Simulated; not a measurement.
Space group Fm-3m (No. 225). a = 6.365 Å, b = 6.365 Å, c = 6.365 Å, α = 90.00°, β = 90.00°, γ = 90.00°
```
atom site symmetry x y z
  Sn    8c      -43m  0.2500  0.7500  0.7500
  Ir    4a m-3m  0.0000  0.0000  0.0000
```

Equation of state of this Sn2Ir structure (not necessarily the ground state), with shape and atoms relaxed at each volume where symmetry leaves them free. It has no gap at any of these volumes. Theory: DFT r2SCAN, scalar-relativistic, plane waves, PAW.

Settings: cutoff 500 eV, Γ-centred mesh 12×12×12 on the computed 3-atom cell, Gaussian smearing of 0.10 eV; no spin polarisation.

| V (Å³/atom) | E − E(largest V) (meV/atom) | P (GPa) |
| --- | --- | --- |
| 18.909 | 93.30 | 22.95 |
| 19.554 | 16.02 | 15.69 |
| 20.198 | -34.34 | 9.49 |
| 20.843 | -61.61 | 4.27 |
| 21.487 | -69.66 | 0.00 |
| 22.132 | -62.28 | -3.46 |
| 22.777 | -42.40 | -6.32 |
| 23.636 | 0.00 | -9.41 |

Q: Fit a third-order Birch–Murnaghan equation to E(V).

A: V0 = 21.49 Å³/atom, B0 = 128 GPa, B0' = 5.5.

Spin-orbit coupling is left out, which matters for the bands of heavy elements.

Wall times with 3 atoms in the input, where recorded: r2SCAN single point (7 runs), 16 to 24 s each; r2SCAN cell relaxation, 1.7 min. They ran on one thread of Arm Neoverse V1. This isn't a like-for-like benchmark. The hosts were shared, and the program was a development build.
